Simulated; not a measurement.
**Zone-centre modes in LiNbF6**

These are results of an electronic-structure code, DFT PBEsol, scalar-relativistic, plane waves, PAW, not measurements. Settings: plane waves to 420 eV, k-mesh 6×6×6 (Γ-centred), Gaussian smearing 0.05 eV. No spin polarisation.

The starting cell (relaxed at this level; it needn't be the usual structure):

```
Li Nb F
1.0
     2.77742    1.60355    4.54141
    -2.77742    1.60355    4.54141
     0.00000   -3.20709    4.54141
Li Nb F
1 1 6
Direct
  0.50000 0.50000 0.50000
  0.00000 0.00000 0.00000
  0.23344 0.75814 0.25031
  0.25031 0.23344 0.75814
  0.75814 0.25031 0.23344
  0.76656 0.24186 0.74969
  0.74969 0.76656 0.24186
  0.24186 0.74969 0.76656
```

Harmonic modes by finite displacements of 0.02 Å, without the LO–TO term.

(1) At this geometry, is the structure stable against these modes?

(2) List the wavenumbers in cm⁻¹.

## Answers

(1) Barely, if at all: no mode is imaginary beyond 10 cm⁻¹, but one beside the three translations lies at 14 cm⁻¹, within the noise of such a run.

(2) 0, 0, 0, 14, 14, 16, 134, 135, 135, 218, 218, 218, 272, 272, 273, 286, 286, 286, 546, 546, 604, 604, 605, 683.

Cost: 1 run of about 5.8 core-minutes, on Arm Neoverse V1 (shared hosts).